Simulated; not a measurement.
# What CsGa3 must beat in the Cs–Ga system

The calculation used an electronic-structure code, DFT PBE, scalar-relativistic, plane waves, PAW. All cells share a 420 eV cutoff and Γ-centred k meshes spaced at most about 0.3 Å⁻¹ (about 0.25 or finer for metals, 2π included). No spin polarisation.

Energies over the elements count from the elements' standard structures at the same level, with no fitted energy shifts.

These are static total energies at zero pressure. For metals, differences of a few meV/atom aren't resolved.

The table holds the lowest structure computed at each composition within 0.1 eV/atom of the hull, and the phase in question; other known phases may be missing.

| phase | form | source | x(Ga) | ΔE_f (eV/atom) |
| --- | --- | --- | --- | --- |
| Cs | element | - | 0.0000 | -0.003 |
| Cs8Ga11 | R-3c | Materials Project, symmetry changed | 0.5789 | -0.161 |
| CsGa3 | I-4m2 | COD | 0.7500 | ? |
| CsGa7 | R-3m | Materials Project, matches COD | 0.8750 | -0.121 |
| Ga | element | - | 1.0000 | -0.001 |

The lowest database cells of Cs (-0.003) and Ga (-0.001) lie slightly below the reference, hence the non-zero entries.

Q: Below what formation energy would CsGa3 be stable against the other rows?

A: The lowest mixture at x = 0.7500 joins Cs8Ga11 (x = 0.5789) and CsGa7 (x = 0.8750). The lever rule gives a share t = (0.7500 − 0.5789)/(0.8750 − 0.5789) = 0.578 of the atoms in CsGa7, so the tie line stands at -0.161 + 0.578 × (-0.121 − (-0.161)) = -0.138 eV/atom.

Q: Does it get there?

A: The cell (I-4m2; a = 6.496 Å, c = 15.485 Å) has -0.166 eV/atom, 28 meV/atom below the line. So it is stable against the phases computed.
